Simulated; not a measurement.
## HfV2: do energies and stresses tell the same story?

Method: DFT PBE, scalar-relativistic, plane waves, PAW.

Plane waves to 420 eV, a k mesh through Γ of 8×8×8 on the computed 6-atom cell and Gaussian smearing (0.10 eV); no spin polarisation.

Relaxed cell: Fd-3m, a = 7.318 Å, b = 7.318 Å, c = 7.318 Å, α = 90.00°, β = 90.00°, γ = 90.00°, 6 atoms in the primitive cell. Whether it is the stable form of this composition wasn't checked.

Energies at zero smearing and pressures from the stress tensor, at volumes with shape and atoms relaxed:
```json
{"V (Å³/atom)": "14.371", "E − E(first) (meV/atom)": "0.00", "P (GPa)": "23.44"}
{"V (Å³/atom)": "14.861", "E − E(first) (meV/atom)": "-60.04", "P (GPa)": "16.21"}
{"V (Å³/atom)": "15.351", "E − E(first) (meV/atom)": "-99.40", "P (GPa)": "9.99"}
{"V (Å³/atom)": "15.841", "E − E(first) (meV/atom)": "-120.95", "P (GPa)": "4.63"}
{"V (Å³/atom)": "16.331", "E − E(first) (meV/atom)": "-127.25", "P (GPa)": "0.01"}
{"V (Å³/atom)": "16.821", "E − E(first) (meV/atom)": "-120.46", "P (GPa)": "-3.99"}
{"V (Å³/atom)": "17.311", "E − E(first) (meV/atom)": "-102.35", "P (GPa)": "-7.46"}
{"V (Å³/atom)": "17.964", "E − E(first) (meV/atom)": "-63.09", "P (GPa)": "-11.40"}
```

Task: Check P = −dE/dV between neighbouring volumes, and get the bulk modulus from the pressures alone.

Result: With 1 eV/Å³ = 160.2 GPa:
```tsv
middle V (Å³/atom)	−ΔE/ΔV (GPa)	mean P (GPa)
14.616	19.636	19.826
15.106	12.870	13.101
15.596	7.047	7.306
16.086	2.062	2.316
16.576	-2.222	-1.991
17.066	-5.921	-5.724
17.638	-9.629	-9.429
```

The two differ by 0.26 GPa at most. The mean of two end pressures misses the average over a step by about ΔV² P″/12, up to 0.09 GPa here; with that taken off 0.20 GPa remains. The stress is the derivative of the free energy, not of the energy at zero smearing, and with free energies 0.00 GPa remains. Around V = 16.331 Å³/atom, the two neighbours give B = −V ΔP/ΔV = 16.331 × 8.61 / 0.980 = 143.6 GPa, against B0 = 143.8 GPa from the Birch–Murnaghan fit of the energies.

Spin-orbit coupling is left out, which matters for the bands of heavy elements. Spin polarisation was left out, and a magnetic state may lie lower.

A ferromagnetic start lost its moments in a first run, so spin was left out; other magnetic orders weren't tried.

Cost: 9 runs of about 6.9 core-minutes in all, on Arm Neoverse V1 (shared hosts).